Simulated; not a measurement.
Space group P2_1/m (No. 11). a = 5.143 Å, b = 3.609 Å, c = 9.226 Å, α = 90.00°, β = 97.45°, γ = 90.00°
```tsv
atom	site	symmetry	x	y	z
Hf	2e	m	0.2850	0.7500	0.6508
S	2e	m	0.8770	0.7500	0.1792
S	2e	m	0.2380	0.2500	0.4484
S	2e	m	0.5269	0.2500	0.8206
```

Equation of state of this HfS3 structure (not necessarily the ground state), with shape and atoms relaxed at each volume where symmetry leaves them free. Theory: DFT r2SCAN, scalar-relativistic, plane waves, PAW.

Cutoff 500 eV; k points 6×8×4 on the computed 8-atom cell (Γ-centred); Gaussian smearing, width 0.02 eV; no spin polarisation.

```csv
V (Å³/atom),E − E(largest V) (meV/atom),P (GPa),gap on mesh (eV)
19.948,4.33,2.33,1.42
20.585,-1.95,0.93,1.46
21.221,-3.62,0.00,1.48
21.858,-2.45,-0.52,1.48
22.495,0.00,-0.67,1.48
```

Fit a third-order Birch–Murnaghan equation to E(V).

V0 = 21.22 Å³/atom, B0 = 23 GPa, B0' = 18.9. B0' is unusual or poorly fixed by this range.

Spin-orbit coupling is left out, which matters for the bands of heavy elements. The cell holds layers, and where no dispersion correction was added their binding is poorly described.

Wall times with 8 atoms in the input, where recorded: r2SCAN cell relaxation, 2.8 min; r2SCAN fixed-volume relaxation (2 runs), 2.7 to 3 min each. They ran on 2 threads of Arm Neoverse V2. The times give a sense of scale, and aren't a controlled comparison. The hosts were shared, and the program was a development build.
